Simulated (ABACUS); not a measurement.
Crystal: SiC (Moissanite 3C).

```xyz
2
Lattice="0.0000 2.1790 2.1790 2.1790 0.0000 2.1790 2.1790 2.1790 0.0000" Properties=species:S:1:pos:R:3 pbc="T T T"
Si    0.0000    0.0000    0.0000
C     3.2685    3.2685    3.2685
```

* Program: ABACUS 3.10.1
* Task: relaxation of cell and atoms
* Functional: LDA-PW92
* Potentials or basis: PseudoDojo NC SR 0.4.1 LDA stringent
* Cutoff: 1116 eV
* Density cutoff: 4463 eV
* Basis: plane waves
* k mesh: 8 × 8 × 8
* Occupations: fermi-dirac, width 0.05 eV
* Spin: no spin polarisation

At the start: pressure -5.0 GPa; volume 10.35 Å³/atom.

**Question.** How do energy, volume and symmetry change on relaxing?

**Answer.** Over 4 steps the energy falls by 3.6 meV/atom and the volume is 10.11 Å³/atom (-2.2 %); space group F-43m (No. 216, to 0.05 Å).

Step by step:
```tsv
step	energy change (eV)	largest force (eV/Å)	pressure (GPa)	volume (Å³)
1	0.0000	0.0000	-4.96	20.69
2	0.0025	0.0000	6.22	19.71
3	-0.0073	0.0000	-0.03	20.23
4	-0.0073	0.0000	0.00	20.23
```

Final structure:
```xyz
2
Lattice="0.0000 2.1627 2.1627 2.1627 0.0000 2.1627 2.1627 2.1627 0.0000" Properties=species:S:1:pos:R:3 pbc="T T T"
Si    0.0000    0.0000    0.0000
C     3.2440    3.2440    3.2440
```

The LDA-PW92 cell relaxation behind this (2 atoms in its input) took 4.1 s of wall time on 4 MPI ranks of AMD EPYC 9R45 (Zen 5). Launch command: `OMP_NUM_THREADS=1 mpirun -np 4 abacus > log`. The host was shared with other jobs.
